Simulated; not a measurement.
## Two runs on BaHI

The cell is the one relaxed in the Materials Project (mp-23862), not relaxed further here; entries there can be hypothetical.

First run: DFT, PBE, all-electron PAW with datasets made for the crystal, scalar-relativistic.

Command: `dft run input.yaml --threads 2 --pin off --max-ram 6144MiB --backend cpu --events-out ev --progress --plain --runs-dir out` The run took 110 s on 2 threads of Intel(R) Xeon(R) Processor @ 2.50GHz (Skylake/Cascade Lake) (shared host), peak memory 0.81 GiB.

```yaml
crystal:
  lattice:
    - [4.77580877, 0.0, 0.0]
    - [0.0, 4.77580877, 0.0]
    - [0.0, 0.0, 7.80022709]
  atoms:
    - { symbol: Ba, position: [0.5, 0.0, 0.8268958] }
    - { symbol: Ba, position: [0.0, 0.5, 0.1731042] }
    - { symbol: H, position: [0.5, 0.5, 0.0] }
    - { symbol: H, position: [0.0, 0.0, 0.0] }
    - { symbol: I, position: [0.0, 0.5, 0.659566] }
    - { symbol: I, position: [0.5, 0.0, 0.340434] }
kpoints:
  mp_grid: { grid: [4, 4, 3] }
  band_path:
    path:
      - [0.0, 0.0, 0.0]
      - [0.0, 0.5, 0.0]
      - [0.5, 0.5, 0.0]
      - [0.0, 0.0, 0.0]
      - [0.0, 0.0, 0.5]
      - [0.0, 0.5, 0.5]
      - [0.5, 0.5, 0.5]
      - [0.0, 0.0, 0.5]
      - [0.0, 0.5, 0.0]
    npoints: 8
scf:
  occupations: { method: fermi_dirac, width: 0.02 }
hamiltonian:
  xc: pbe
  pseudopotentials: { kind: all_electron, datasets: crystal }
output:
  forces: true
  stress: true
  eigenvalues: true
  efg: { contact_densities: true }
```

Result: converged; pressure -0.25 GPa; largest force 0.058 eV/Å; gap on the k mesh 3.04 eV (the mesh can miss the band edges); 9 SCF iterations.

No spin–orbit coupling, which matters for the heavy atoms here.

The input is then changed:

```diff
@@ -12,5 +12,5 @@
     - { symbol: I, position: [0.5, 0.0, 0.340434] }
 kpoints:
-  mp_grid: { grid: [4, 4, 3] }
+  mp_grid: { grid: [2, 2, 2] }
   band_path:
     path:
@@ -26,5 +26,6 @@
     npoints: 8
 scf:
-  occupations: { method: fermi_dirac, width: 0.02 }
+  occupations: { method: cold, width: 0.025 }
+  mixing: { algorithm: msr1, beta: 0.2, ndim: 16 }
 hamiltonian:
   xc: pbe
```

(1) Predict the outcome of the changed run.

Answers

(1) It converged; energy at zero smearing +20.0 meV/atom from the first run; pressure 0.04 GPa; largest force 0.055 eV/Å; gap on the k mesh 2.80 eV; 10 SCF iterations.
